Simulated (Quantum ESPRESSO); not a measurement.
Crystal: NdN.

```
CELL_PARAMETERS angstrom
0.00000 2.56600 2.56600
2.56600 0.00000 2.56600
2.56600 2.56600 0.00000
ATOMIC_POSITIONS crystal
Nd 0.50000 0.50000 0.50000
N 0.00000 0.00000 0.00000
```

Base run:

| Quantity | Value |
| --- | --- |
| Program | Quantum ESPRESSO 7.5 |
| Functional | PBEsol |
| Potentials or basis | SSSP 1.3 efficiency PBE |
| Cutoff | 816 eV |
| Density cutoff | 6531 eV |
| k mesh | 9 × 9 × 9 |
| Occupations | fermi-dirac, width 0.05 eV |
| Spin | collinear spin, ferromagnetic start |
| Starting moments | [3.0, 0.0] μB |
| Hubbard terms | Nd f U = 4 eV |

Its results: band gap on the k mesh none (metal or under the smearing width); pressure -3.2 GPa; net moment 3.00 μB per cell; site moments Nd +2.93; N -0.11 μB.

Question: The run is repeated on the same cell with these changes: hubbard terms from Nd f U = 4 eV to none; hubbard projectors from atomic to ortho-atomic. What comes out?

Answer: Band gap on the k mesh none (metal or under the smearing width); pressure -9.1 GPa; net moment 2.98 μB per cell; site moments Nd +2.91; N -0.19 μB.

Caveats: the potentials were made for another functional, which shifts forces and pressure; the magnetic or orbital state may not be the lowest; spin-orbit coupling is left out, which moves the levels of the heavy elements; without U or exact exchange the f levels are misplaced, which can close gaps and shift moments and volumes (some runs).

Wall times with 2 atoms in the input: PBEsol single point, 1.7 min; PBEsol+U single point, 2.5 min. They ran on one thread of Intel Xeon 6975P-C (Granite Rapids). Launch command: `OMP_NUM_THREADS=1 pw.x -in pw.in > pw.out`. Each time covers all that its run computed. The hosts were shared with other jobs.
